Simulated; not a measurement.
# Ti2FeS4 (Heideite) (C2/m): band structure with PBEsol

Aim: the band structure of Ti2FeS4 (Heideite) with PBEsol.

Program: an electronic-structure code. These are calculated values, not measurements. Logs are shortened: lines on timing, memory, paths and dates and some standing lists are left out, and cuts for length are marked.

### 1 Starting point

The structure is monoclinic, space group C2/m (No. 12). Conventional cell: a = 13.340 Å, b = 3.437 Å, c = 5.953 Å, α = 90.00°, β = 116.40°, γ = 90.00°. Fe (site symmetry 2/m) is surrounded by 6 S at 2.48 to 2.49 Å. Around Ti (site symmetry m) lie 6 S at 2.48 Å. Around S (site symmetry m) lie 3 Ti at 2.48 Å and 1 Fe at 2.49 Å. S (site symmetry m) has 3 Ti at 2.48 Å and 2 Fe at 2.48 Å as nearest neighbours.

### 2 Band structure, PBEsol, collinear spin, ferromagnetic start

Contents of input.yaml:

```yaml
crystal:
  lattice:
    - [6.6697945058, -1.7185, 0.0]
    - [6.6697945058, 1.7185, 0.0]
    - [-2.6473131945, 0.0, 5.3319735418]
  atoms:
    - { symbol: Fe, position: [0.0, 0.0, 0.0], spin: 3.0 }
    - { symbol: Ti, position: [0.75, 0.75, 0.75], spin: 1.0 }
    - { symbol: Ti, position: [0.25, 0.25, 0.25], spin: 1.0 }
    - { symbol: S, position: [0.125, 0.125, 0.45833] }
    - { symbol: S, position: [0.875, 0.875, 0.54167] }
    - { symbol: S, position: [0.625, 0.625, 0.95833] }
    - { symbol: S, position: [0.375, 0.375, 0.04167] }
hamiltonian:
  xc: pbesol
  pseudopotentials: { kind: paw }
magnetization:
  spin_polarized: true
kpoints:
  mp_grid: { grid: [8, 8, 5] }
  band_path:
    path:
      - [[0.0, 0.5, 0.0], [0.0, 0.0, 0.0], [0.0, 0.0, -0.5]]
      - [[0.0, 0.5, -0.5], [0.0, 0.0, 0.0], [-0.5, -0.5, 0.5]]
      - [[-0.5, 0.0, 0.5], [0.0, 0.0, 0.0], [-0.5, -0.5, 0.0]]
      - [[-0.5, 0.0, 0.0], [0.0, 0.0, 0.0]]
    npoints: 10
scf:
  occupations: { method: fermi_dirac, width: 0.05 }
  n_extra_bands: 17
output:
  forces: true
  stress: true
  eigenvalues: true
  fatbands: true
```

Potentials or basis: built-in PAW.

Launch:

```
$ dft run input.yaml --threads 4 --pin off --max-ram 11264MiB --backend cpu --events-out ev --progress --plain --runs-dir out
```

The log of the run:

```text
Warning: RAYON_NUM_THREADS=4 ignored (pool sized by the plan → 4); use --threads N
basis.fft_grid_basis auto: the FFT boxes are laid along the combinations [[1, -1, 0], [0, 1, 0], [0, 0, 1]] of the cell's own vectors, 3.437, 6.888 and 5.953 Å long. The dense box has 24×48×40 points. Along the cell's own vectors, as sized, it would have 48×48×40, 2.00 times as many. Of the 4 symmetry operations that the crystal satisfies within crystal.symmetry.tolerance (time reversal apart; of a slab, those that keep its plane) the dense box along the cell's own vectors carries 4, and the one as laid loses 2 of those. basis.fft_grid_basis: typed keeps the cell's own vectors: state it where this run's energies or levels are differenced outside the engine with another run's, or held beside a run that keeps those vectors.
scf.n_extra_bands = 17 over 32 filled bands (N_el = 64.0): the run solves 49 bands
Engine: dft, x86_64-unknown-linux-gnu
Pseudopotentials: kind: paw
Pseudopotential: Fe, paw, valence charge 16, recommended cutoff 420 eV (normal), Fe.paw
Pseudopotential: Ti, paw, valence charge 12, recommended cutoff 420 eV (normal), Ti.paw
Pseudopotential: S, paw, valence charge 6, recommended cutoff 420 eV (normal), S.paw
Functional definition: PBEsol
  exchange = pbesol_x
  correlation = pbesol_c
Crystal: 7 atoms, lattice volume = 122.231 Å³
Basis set: ecut = 420 eV, 2359 PW (Γ), FFT grids on a1−a2, a2, a3, exchange–correlation on 48×96×80 points (8 copies of the dense FFT grid, shifted against one another)
Bands: 49, of which v1, the nominal top of the filled ones, is band 32 counted from 1 (31 counted from 0)
Symmetry: 4 space group operations
Space group: C2/m (ITA 12), of the structure as read, at distance tolerance 5.0e-5 Å
Magnetic group: BNS 12.58 (UNI 65), of the structure as read, at distance tolerance 5.0e-5 Å
k-points: 93 of 320
Non-local potential: Fe, projectors of the file, l = 0: 3, l = 1: 2, l = 2: 3, l = 3: 1
Non-local potential: Ti, projectors of the file, l = 0: 3, l = 1: 2, l = 2: 3, l = 3: 1
Non-local potential: S, projectors of the file, l = 0: 2, l = 1: 2, l = 2: 2
PAW form: soft (Blöchl's): semilocal exchange-correlation on the pseudo side does not see the compensation charge
PAW frozen core: Fe, regenerated for the run's functional, and the local potential with it (the file was generated under x = pbe(κ = 0.804, μ = 0.2195149727645171), c = pbe(β = 0.06672455060314922))
PAW frozen core: Ti, regenerated for the run's functional, and the local potential with it (the file was generated under x = pbe(κ = 0.804, μ = 0.2195149727645171), c = pbe(β = 0.06672455060314922))
PAW frozen core: S, regenerated for the run's functional, and the local potential with it (the file was generated under x = pbe(κ = 0.804, μ = 0.2195149727645171), c = pbe(β = 0.06672455060314922))
PAW one-centre angular grid: Fe, 590 points (default); XC on 64 Gauss nodes
PAW one-centre angular grid: Ti, 590 points (default); XC on 64 Gauss nodes
PAW one-centre angular grid: S, 110 points (default); XC on 64 Gauss nodes
Initial density: superposition of atomic densities (chi_scale 0.1, normalization cell, long waves kept (reshape's long-wave potential 0.09 eV rms))
Starting moments: Σ|m| = 5 μB on 3 of 7 sites
Initial wavefunctions: pseudopotential atomic-orbital guess
Functional: x = pbesol(κ = 0.804, μ = 0.12345679012345678), c = pbesol(β = 0.046)
SCF iter   1: F=—  HF=-12946.272466 eV  |F-HF|=—  |Δ(HF+E_count)|=         —  Δρ=7.46e-2 (↑2.67e-2 ↓7.46e-2)  dr2=1.82e1  dr2_m=2.28e0  M=3.628 μB ∫|m|=4.040 μB  β_m=0.30  ethr=3.10e-3  ⟨swp⟩=6.0  Hψ=36180  notcnv=0  defer=177
Mixer restart at iter 1: flushing history
preconditioner: auto → Kerker (q_TF=auto, 2.449 Å⁻¹)  [metal: Δε(μ)=0.001 eV  Ē_g=8.697 eV  σ=0.050 eV  W_gap=0.01  n_scr=38 (ndim 8)  ℏωp=21.2 eV  f_vac=0.003  D(μ)=6.33/eV (n_scr^D=62)]
spin=Collinear: Kerker preconditioning applied to the charge; magnetization (m = ρ↑ − ρ↓) channel mixes plain (no charge-response kernel on spin).
SCF iter   2: F=—  HF=-12945.484488 eV  |F-HF|=—  |Δ(HF+E_count)|=   7.88e-1  Δρ=4.35e-2 (↑2.71e-2 ↓4.35e-2)  dr2=8.85e0  dr2_m=1.06e0  M=3.379 μB ∫|m|=3.942 μB  β_m=0.53  ethr=3.10e-3  ⟨swp⟩=2.5  Hψ=13726  notcnv=0  defer=1083
SCF iter   3: F=—  HF=-12944.521967 eV  |F-HF|=—  |Δ(HF+E_count)|=   9.63e-1  Δρ=1.60e-2 (↑1.60e-2 ↓1.11e-2)  dr2=1.53e0  dr2_m=1.08e-1  M=2.819 μB ∫|m|=3.990 μB  β_m=0.53  ethr=3.10e-3  ⟨swp⟩=3.0  Hψ=17201  notcnv=0  defer=1058
SCF iter   4: F=—  HF=-12944.202583 eV  |F-HF|=—  |Δ(HF+E_count)|=   3.19e-1  Δρ=2.03e-2 (↑7.45e-3 ↓2.03e-2)  dr2=5.89e-1  dr2_m=1.64e-1  M=2.504 μB ∫|m|=3.826 μB  β_m=0.77  ethr=2.39e-3  ⟨swp⟩=2.2  Hψ=12480  notcnv=0  defer=1040
SCF iter   5: F=—  HF=-12944.373920 eV  |F-HF|=—  |Δ(HF+E_count)|=   1.71e-1  Δρ=4.45e-3 (↑4.45e-3 ↓3.49e-3)  dr2=9.99e-2  dr2_m=1.51e-3  M=2.425 μB ∫|m|=3.774 μB  β_m=0.71  ethr=9.20e-4  ⟨swp⟩=2.2  Hψ=13024  notcnv=0  defer=1062
SCF iter   6: F=—  HF=-12944.353725 eV  |F-HF|=—  |Δ(HF+E_count)|=   2.02e-2  Δρ=4.37e-3 (↑1.21e-3 ↓4.37e-3)  dr2=5.33e-2  dr2_m=4.45e-3  M=2.397 μB ∫|m|=3.784 μB  β_m=0.85  ethr=1.56e-4  ⟨swp⟩=2.4  Hψ=18189  notcnv=0  defer=1079
SCF iter   7: F=—  HF=-12944.352178 eV  |F-HF|=—  |Δ(HF+E_count)|=   1.55e-3  Δρ=1.15e-3 (↑7.49e-4 ↓1.15e-3)  dr2=6.41e-3  dr2_m=3.34e-4  M=2.394 μB ∫|m|=3.799 μB  β_m=0.93  ethr=8.33e-5  ⟨swp⟩=2.0  Hψ=12098  notcnv=0  defer=1080
SCF iter   8: F=—  HF=-12944.352980 eV  |F-HF|=—  |Δ(HF+E_count)|=   8.02e-4  Δρ=6.89e-4 (↑2.64e-4 ↓6.89e-4)  dr2=1.59e-3  dr2_m=7.72e-5  M=2.399 μB ∫|m|=3.801 μB  β_m=0.96  ethr=1.00e-5  ⟨swp⟩=2.0  Hψ=13919  notcnv=0  defer=1080
SCF iter   9: F=—  HF=-12944.353131 eV  |F-HF|=—  |Δ(HF+E_count)|=   1.51e-4  Δρ=1.91e-4 (↑1.38e-4 ↓1.91e-4)  dr2=2.31e-4  dr2_m=2.89e-6  M=2.402 μB ∫|m|=3.805 μB  β_m=0.98  ethr=2.49e-6  ⟨swp⟩=2.0  Hψ=11676  notcnv=0  defer=1080
SCF iter  10: F=—  HF=-12944.353172 eV  |F-HF|=—  |Δ(HF+E_count)|=   4.13e-5  Δρ=6.08e-5 (↑4.79e-5 ↓6.08e-5)  dr2=1.36e-5  dr2_m=1.40e-6  M=2.402 μB ∫|m|=3.804 μB  β_m=0.99  ethr=3.61e-7  ⟨swp⟩=2.0  Hψ=11756  notcnv=0  defer=1080
SCF iter  11: F=—  HF=-12944.353183 eV  |F-HF|=—  |Δ(HF+E_count)|=   1.10e-5  Δρ=6.47e-5 (↑5.23e-5 ↓6.47e-5)  dr2=1.94e-5  dr2_m=2.19e-7  M=2.402 μB ∫|m|=3.802 μB  β_m=0.99  ethr=2.13e-8  ⟨swp⟩=2.0  Hψ=14653  notcnv=0  defer=1080
SCF iter  12: F=—  HF=-12944.353183 eV  |F-HF|=—  |Δ(HF+E_count)|=   5.28e-7  Δρ=1.82e-5 (↑1.18e-5 ↓1.82e-5)  dr2=1.94e-6  dr2_m=5.89e-8  M=2.402 μB ∫|m|=3.802 μB  β_m=1.00  ethr=2.13e-8  ⟨swp⟩=2.1  Hψ=11151  notcnv=0  defer=1080
SCF iter  13: F=—  HF=-12944.353183 eV  |F-HF|=—  |Δ(HF+E_count)|=   4.62e-8  Δρ=6.87e-6 (↑6.47e-6 ↓6.87e-6)  dr2=1.55e-7  dr2_m=2.07e-8  M=2.402 μB ∫|m|=3.803 μB  β_m=0.99  ethr=3.03e-9  ⟨swp⟩=2.9  Hψ=15555  notcnv=0  defer=1080
SCF iter  14: F=—  HF=-12944.353183 eV  |F-HF|=—  |Δ(HF+E_count)|=   7.24e-9  Δρ=2.02e-6 (↑2.02e-6 ↓1.28e-6)  dr2=9.95e-9  dr2_m=6.15e-10  M=2.402 μB ∫|m|=3.803 μB  β_m=1.00  ethr=2.43e-10  ⟨swp⟩=2.1  Hψ=13539  notcnv=0  defer=1080
SCF iter  15: F=-12944.353183 eV  HF=-12944.353183 eV  |F-HF|=2.00e-8  |Δ(HF+E_count)|=  6.18e-11  Δρ=3.12e-6 (↑5.14e-7 ↓3.12e-6)  dr2=2.22e-8  dr2_m=2.03e-9  M=2.402 μB ∫|m|=3.803 μB  ethr=1.55e-11  ⟨swp⟩=10.5  Hψ=38656  notcnv=0
SCF 1 converged in 15 iterations: F = -12944.353183 eV  dr2 = 2.22e-8
NSCF: frozen V_eff on 74 k-points
SCF converged after 15 iterations
Magnetization: 2.4022 μB (33.2011 up, 30.7989 down)
Absolute magnetization: 3.8024 μB (∫|ρ↑−ρ↓|, with the PAW one-centre terms)
Spin contamination: 0.6542 ħ² per cell (⟨S²⟩ above its minimum at these occupations)
Per-site moments (μB) at R_I (Å): [(2.7752882270115453, 1.024051169345265), (-0.245405137041827, 1.02360671597886), (-0.24540513704182712, 1.02360671597886), (0.03927328745135571, 1.02360671597886), (0.03927328745135574, 1.02360671597886), (0.051733014110168986, 1.02360671597886), (0.05173301411016959, 1.0236067159788602)]
Free energy (F): -12944.353183 eV
Harris-Foulkes:  -12944.353183 eV  (|F-HF|=2.00e-8)
Internal energy: -12944.305140 eV  (E = F + TS)
E sigma→0 (E₀):  -12944.329162 eV
Entropy (-TS):   -0.048042 eV (-6.863 meV/atom)
Fermi energy:    9.883946 eV
--- Per-component energies (eV) ---
  E_band       = -706.944941
  E_kinetic    = 1313.968521
  E_local      = -5896.561061  (includes V_loc(G=0)·N_el)
  E_nonlocal   = 358.066042
  E_hartree    = 2460.136711
  E_xc         = -693.171977
  E_vxc        = -741.634711  (∫ρ·V_xc dr)
  E_paw        = -5718.643299  (= ΣΔE_a)
  E_vpaw       = -661.066205  (= ΣTr[D̂ρ^β])
  E_aug_tail   = 0.001111  (compensation charges beyond the density's cutoff)
  E_ewald      = -4768.806955
  E_core_change = 0.705768  (= ΣΔE_core)
  E_smearing   = -0.048042  (= −TS)
  E_closure    = 0.000000  (closes the sum)
  Σ components = -12944.353183   (vs F -12944.353183, Δ=0.00e0)
--- Forces (eV/Å), atoms counted from 1 ---
  atom   1  Fe    -0.00000000     0.00000000    -0.00000000
  atom   2  Ti     0.01681467     0.00000000    -0.63352541
  atom   3  Ti    -0.01681467    -0.00000000     0.63352541
  atom   4  S      0.40489248     0.00000000    -0.14066410
  atom   5  S     -0.40489248    -0.00000000     0.14066410
  atom   6  S     -0.06119957     0.00000000     0.09477091
  atom   7  S      0.06119957     0.00000000    -0.09477091
  max |Σ_I F_I| component: 1.11e-16 eV/Å
--- Stress (GPa, compression-positive) ---
       -9.319379       0.000000      -1.514089
        0.000000      -8.943722       0.000000
       -1.514088       0.000000      -9.768614
  P = ⅓ Tr σ = -9.3439 GPa (-93.439 kbar)
--- Band table (eV; the first three rows and the last of 186) ---
  k-point 0 ↑: bands = ["-78.5647", "-47.4218", "-47.4108", "-44.7873", "-44.7805", "-44.7185", "-23.8864", "-23.7927", "-23.7657", "-23.7649", "-23.7144", "-23.6901", "-4.7421", "-3.4391", "-2.8928", "-2.8314", "2.9557", "3.7436", "4.3343", "5.5078", "5.5466", "5.9641", "6.4217", "6.8346", "7.0713", "7.0728", "7.6270", "7.7471", "8.4317", "8.8816", "8.9420", "8.9712", "9.0537", "9.2988", "10.3973", "10.4095", "10.7039", "11.3580", "11.7153", "12.4119", "12.7915", "12.7947", "13.2099", "13.4542", "14.6009", "14.7379", "15.0695", "16.3352", "17.8330"]
  k-point 1 ↑: bands = ["-78.5647", "-47.4208", "-47.4118", "-44.7873", "-44.7805", "-44.7185", "-23.8750", "-23.7901", "-23.7773", "-23.7676", "-23.7121", "-23.6924", "-4.6184", "-3.4482", "-3.0299", "-2.9290", "3.1566", "4.0029", "4.5445", "5.5383", "5.5682", "6.0947", "6.5045", "6.6346", "6.9185", "7.2081", "7.3569", "7.6004", "7.7586", "8.6395", "8.7170", "8.7865", "8.9408", "9.7351", "10.3810", "10.6533", "10.8241", "11.3770", "11.5030", "12.4407", "12.5109", "12.7731", "13.2097", "13.8988", "15.1162", "15.4323", "15.7017", "16.6552", "17.9638"]
  k-point 2 ↑: bands = ["-78.5647", "-47.4180", "-47.4146", "-44.7873", "-44.7805", "-44.7185", "-23.8450", "-23.8076", "-23.7832", "-23.7746", "-23.7061", "-23.6985", "-4.3213", "-3.5113", "-3.3926", "-2.9856", "3.5464", "4.6512", "5.0060", "5.5255", "5.6676", "5.8616", "6.2627", "6.6305", "6.7422", "6.9248", "7.1048", "7.2059", "7.5882", "8.2497", "8.3132", "8.6873", "8.9520", "9.9455", "10.1833", "11.0209", "11.0214", "11.2062", "11.3064", "12.3634", "12.6336", "12.8322", "12.8584", "14.9396", "15.9173", "16.5644", "16.9087", "17.4504", "17.8779"]
  k-point 92 ↓: bands = ["-75.4179", "-47.6798", "-47.6764", "-41.7340", "-41.6677", "-41.6477", "-24.0831", "-24.0464", "-24.0235", "-24.0150", "-24.0139", "-24.0065", "-4.0892", "-3.8444", "-3.1609", "-2.8892", "4.0954", "4.5102", "5.0481", "5.3533", "6.1090", "6.2805", "6.3350", "6.5771", "6.9232", "7.5414", "7.9315", "8.2005", "8.7371", "9.5157", "9.7724", "9.8875", "10.3687", "10.5254", "10.8117", "11.1136", "11.2381", "11.4737", "11.5262", "12.0270", "12.2297", "12.3224", "12.9597", "15.1648", "15.9215", "16.1803", "16.7595", "17.3855", "18.0298"]
```

It took 42 s on 4 threads of Intel Xeon Platinum 8259CL at 2.50GHz (Skylake/Cascade Lake), shared host; peak memory 1.1 GiB.

Results:

```yaml
Free_energy: -12944.3532 eV
Pressure: -9.3 GPa
Largest_force: 0.634 eV/Å
Band_gap_on_the_k_mesh: none (metal or under the smearing width)
Net_moment: 2.40 μB per cell
Absolute_moment: 3.80 μB per cell
Site_moments: Fe +2.78; Ti -0.25; S +0.04, +0.05 μB
```

Forces in eV/Å, atoms in the order of the input:
```
Fe   0.000  0.000  0.000
Ti   0.017  0.000 -0.634
Ti  -0.017  0.000  0.634
S    0.405  0.000 -0.141
S   -0.405  0.000  0.141
S   -0.061  0.000  0.095
S    0.061  0.000 -0.095
```

Stress tensor (GPa, compression positive):
```
-9.32  0.00 -1.51
 0.00 -8.94  0.00
-1.51  0.00 -9.77
```

Levels at the corners of the path, in eV from the Fermi level:
Spin up:
```csv
point,band 32,band 33,band 34,band 35,band 36,band 37
X,-1.56,-0.85,0.59,0.95,1.05,1.28
Γ,-0.91,-0.83,-0.59,0.51,0.53,0.82
Y,-1.21,-0.92,0.10,0.24,1.20,1.22
L,-0.90,-0.66,-0.59,0.15,1.47,1.49
Γ,-0.91,-0.83,-0.59,0.51,0.53,0.82
Z,-0.73,-0.33,-0.15,0.42,1.09,1.34
N,-0.90,-0.66,-0.59,0.15,1.47,1.49
Γ,-0.91,-0.83,-0.59,0.51,0.53,0.82
M,-0.36,-0.20,0.29,0.38,0.38,0.88
R,-1.56,-0.85,0.59,0.95,1.05,1.28
Γ,-0.91,-0.83,-0.59,0.51,0.53,0.82
```
Spin down:
```csv
point,band 28,band 29,band 30,band 31,band 32,band 33,band 34,band 35
X,-2.67,-0.40,-0.19,0.06,0.36,0.58,0.83,1.02
Γ,-0.94,-0.86,-0.76,-0.33,-0.08,-0.01,0.11,0.97
Y,-2.15,-1.19,-0.18,-0.15,-0.07,0.27,0.65,0.93
L,-2.42,-1.22,-0.82,-0.14,0.29,0.59,1.13,1.21
Γ,-0.94,-0.86,-0.76,-0.33,-0.08,-0.01,0.11,0.97
Z,-1.68,-1.21,-0.39,-0.15,-0.02,0.55,0.65,0.87
N,-2.42,-1.22,-0.82,-0.14,0.29,0.59,1.13,1.21
Γ,-0.94,-0.86,-0.76,-0.33,-0.08,-0.01,0.11,0.97
M,-1.68,-1.03,-0.21,0.12,0.12,0.13,0.54,0.57
R,-2.67,-0.40,-0.19,0.06,0.36,0.58,0.83,1.02
Γ,-0.94,-0.86,-0.76,-0.33,-0.08,-0.01,0.11,0.97
```

Caveat: the cell's inner coordinates are idealised or old, which leaves forces on the atoms; a cell with one magnetic atom can't hold antiferromagnetic order, which such compounds often take; the PAW data sets come from PBE, with cores solved anew for the run's functional, which leaves a small shift of forces and pressure; the starting moments weren't kept.

### 3 The reference run

An earlier run on the cell as given: functional PBEsol; potentials or basis built-in PAW; cutoff 420 eV (not typed: the program's choice for these potentials); k mesh 8 × 8 × 5; occupations fermi-dirac, width 0.05 eV; collinear spin, ferromagnetic start; starting moments [3.0, 1.0, 1.0, 0.0, 0.0, 0.0, 0.0] μB.

- Pressure: -9.3 GPa
- Largest force: 0.634 eV/Å
- Band gap on the k mesh: none (metal or under the smearing width)
- Net moment: 2.40 μB per cell
- Absolute moment: 3.80 μB per cell
- Site moments: Fe +2.78; Ti -0.25; S +0.04, +0.05 μB
